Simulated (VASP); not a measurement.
Input of a VASP 6.6.1 run:

Contents of INCAR:

```
SYSTEM = GaP
PREC = Accurate
ENCUT = 520
EDIFF = 1E-6
ISMEAR = 0
SIGMA = 0.023
LREAL = .False.
LASPH = .True.
NELM = 60
ALGO = Fast
ISIF = 2
LWAVE = .False.
LCHARG = .True.
GGA = PE
LELF = .True.
LVHAR = .True.
NBANDS = 26
```

The input KPOINTS:

```
regular mesh
0
Gamma
  8 8 4
  0 0 0
```

The input POSCAR:

```
GaP
1.0
    3.8417188846      0.0000000000      0.0000000000
   -1.9208594423      3.3270261483      0.0000000000
    0.0000000000      0.0000000000      6.3329327300
Ga P
2 2
Direct
    0.3333333333      0.6666666667      0.0000544900
    0.6666666667      0.3333333333      0.5000544900
    0.3333333333      0.6666666667      0.3739455100
    0.6666666667      0.3333333333      0.8739455100
```

Potentials or basis: VASP PAW PBE potentials, release 64 (Ga_d, P).

The run is started by

```sh
$ cat potpaw_PBE.64/Ga_d/POTCAR potpaw_PBE.64/P/POTCAR > POTCAR
$ mpirun -np 1 vasp_std > vasp.out
```

Problem. What does it give for the band gap on the k mesh?

Solution. 1.37 eV, direct.

Problem. Estimate the pressure.

Solution. 2.5 GPa.

Forces on the atoms (eV/Å):
```
Ga   0.000  0.000  0.002
Ga   0.000  0.000  0.002
P    0.000  0.000 -0.002
P    0.000  0.000 -0.002
```

A k mesh can miss the band edges.

Run time: the PBE single point behind this (4 atoms in its input) took 79 s of wall time on one MPI rank of Intel Xeon Platinum 8259CL (Skylake/Cascade Lake). The host was shared with other jobs, which can slow a run.
